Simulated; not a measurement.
## K2SnH12N6, one structure, two calculations

Cell: a Materials Project structure (computed, not necessarily an observed phase), atoms as given.

Space group R-3:H (No. 148); a = 6.5414, c = 20.1162 Å, γ = 120.00°.

```
site  Wyckoff  site symmetry       x       y       z
   K       6c             3.  0.0000  0.0000  0.1804
  Sn       3a            -3.  0.0000  0.0000  0.0000
  H4      18f              1  0.8493  0.1257  0.4089
 H10      18f              1  0.2846  0.2492  0.7066
   N      18f              1  0.6728  0.0669  0.4009
```

One atom of each set is listed; the run and its k-mesh use a cell of 21 atoms with edges of 7.70, 7.70, 7.70 Å.

First run. Level of theory: DFT, PBE, plane waves and PAW, scalar-relativistic, 420 eV cutoff, Γ-centred 5×5×5 k-points, Fermi–Dirac smearing 0.02 eV.

```csv
site,V_zz (10²¹ V/m²),η
K,-1.05,0.00
Sn,1.15,0.00
H4,3.56,0.09
H10,3.61,0.08
N,-6.10,0.71
```

Second run. The same atoms and settings, except that spin–orbit coupling is included (fully relativistic PAW files).

(1) Given the first result, estimate the second.

## Answers

(1) 

```tsv
site	V_zz	η	change of V_zz
K	-1.05	0.00	0.00
Sn	1.18	0.00	+0.03
H4	3.56	0.09	0.00
H10	3.61	0.08	0.00
N	-6.10	0.71	0.00
```

No V_zz moves by more than 0.03. In per cent, |V_zz| changes by 0 on K, +2 on Sn, 0 on H, 0 on N (all sites that start above 0.5).

Of two timed runs behind this (inputs of 21 atoms), the shorter needed 30 s of wall time and the longer 4.7 min, on one thread of Arm Neoverse V1. Launch command: `dft run input.yaml --threads 1 --pin off --max-ram 2560MiB --backend cpu --events-out ev --progress --plain --runs-dir out`. The hosts were shared with other jobs. The program was a development build.
